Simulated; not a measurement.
Crystal: YbS.

```
Yb S
1.0
     0.00000    2.83850    2.83850
     2.83850    0.00000    2.83850
     2.83850    2.83850    0.00000
Yb S
1 1
Direct
  0.50000 0.50000 0.50000
  0.00000 0.00000 0.00000
```

Base run:

```yaml
Program: an electronic-structure code
Functional: PBEsol
Potentials_or_basis: built-in PAW
Cutoff: 420 eV
Density_cutoff: 1680 eV
k_mesh: 8 × 8 × 8
Occupations: fermi-dirac, width 0.05 eV
Spin: collinear spin, ferromagnetic start
Starting_moments: "[1.0, 0.0] μB"
Hubbard_terms: Yb f U = 2 eV
```

Its results: band gap on the k mesh none (metal or under the smearing width); pressure -4.7 GPa; net moment 0.00 μB per cell.

Q: After a change of settings the same cell gave: band gap on the k mesh 0.58 eV, indirect (least direct gap 0.87 eV); pressure -2.8 GPa; net moment 0.00 μB per cell. Which change was it?
A. functional from PBEsol to BLYP; hubbard terms from Yb f U = 2 eV to none; hubbard projectors from ortho-atomic (the default) to none
B. functional from PBEsol to r2SCAN; cutoff from 420 eV to 500 eV; density cutoff from 1680 eV to 2000 eV; hubbard terms from Yb f U = 2 eV to none; hubbard projectors from ortho-atomic (the default) to none
C. functional from PBEsol to LDA; hubbard terms from Yb f U = 2 eV to none; hubbard projectors from ortho-atomic (the default) to none
D. hubbard terms from Yb f U = 2 eV to Yb f U = 5 eV

A: D.

Caveats: the magnetic or orbital state may not be the lowest; spin-orbit coupling is left out, which moves the levels of the heavy elements; the PAW data sets come from PBE, with cores solved anew for the run's functional, which leaves a small shift of forces and pressure; the density of states is complete only up to the lowest level of the last band computed.

Not every run made on this cell is shown here.

Cost: 9 timed runs behind this (inputs of 2 atoms) took 3.5 to 36 s of wall time each (median 25 s), on 2 threads of various Arm Neoverse and Intel Xeon processors. Among them: LDA band structure, 3.5 s; r2SCAN band structure, 5.5 s; BLYP band structure, 8.7 s. Launch command: `dft run input.yaml --threads 2 --pin off --max-ram 5632MiB --backend cpu --events-out ev --progress --plain --runs-dir out`. Each time covers all that its run computed. The hosts were shared, and the program was a development build.
